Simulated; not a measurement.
# Na2Te: the effect of functional

Crystal: Na2Te.

```
Te Na
1.0
     0.00000    3.68122    3.68122
     3.68122    0.00000    3.68122
     3.68122    3.68122    0.00000
Te Na
1 2
Direct
  0.00000 0.00000 0.00000
  0.75000 0.75000 0.75000
  0.25000 0.25000 0.25000
```

The cell isn't the ideal one: volume scaled by 1.02.

Alike in all runs:

```yaml
Program: an electronic-structure code
Task: single point
Potentials_or_basis: all-electron LAPW, scalar-relativistic
Cutoff: 129 eV (chosen from the basis error)
Basis_error_allowed: 0.002 eV/atom
k_mesh: 6 × 6 × 6
Occupations: fermi-dirac, width 0.05 eV
Spin: no spin polarisation
```

One run gave: gap on the mesh 2.57 eV; pressure -0.7 GPa. Which functional did it use?
A. r2SCAN
B. PBEsol
C. LDA

A.

```tsv
functional	gap on the mesh (eV)	pressure (GPa)
LDA	1.79	-1.9
PBEsol	1.90	-0.9
r2SCAN	2.57	-0.7
```

Caveats: spin-orbit coupling is left out, which moves the levels of the heavy elements.

Wall time of the runs with 3 atoms in the input: LDA single point, 2.1 s; PBEsol single point, 2.2 s; r2SCAN single point, 2.8 s. They ran on 2 threads of Arm Neoverse V1. Each time covers all that its run computed. The hosts were shared, so the times are rough. The program was a development build.
